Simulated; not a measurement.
**CuPd (Skaergaardite): the effect of functional**

CuPd (Skaergaardite):

```
Pd Cu
1.0
     3.02732    0.00000    0.00000
     0.00000    3.02732    0.00000
     0.00000    0.00000    3.02732
Pd Cu
1 1
Direct
  0.50000 0.50000 0.50000
  0.00000 0.00000 0.00000
```

The cell isn't the ideal one: volume scaled by 1.04.

Alike in all runs:

| Property | Result |
| --- | --- |
| Program | unnamed code |
| Task | single point |
| Potentials or basis | all-electron LAPW, scalar-relativistic |
| Cutoff | 287 eV (chosen from the basis error) |
| Basis error allowed | 0.001 eV/atom |
| k mesh | 9 × 9 × 9 |
| Occupations | fermi-dirac, width 0.05 eV |
| Spin | no spin polarisation |

| functional | pressure (GPa) |
| --- | --- |
| LDA | -15.7 |
| PBEsol | -10.2 |
| r2SCAN | ? |

Problem. What does the run with functional r2SCAN give?

Solution. Pressure -7.1 GPa.

Wall-clock times with 2 atoms in the input: LDA single point, 7.1 s; PBEsol single point, 8.3 s; r2SCAN single point, 9.5 s. They ran on one thread of Intel Xeon 6975P-C (Granite Rapids). Each time covers all that its run computed. The hosts were shared, and the program was a development build.
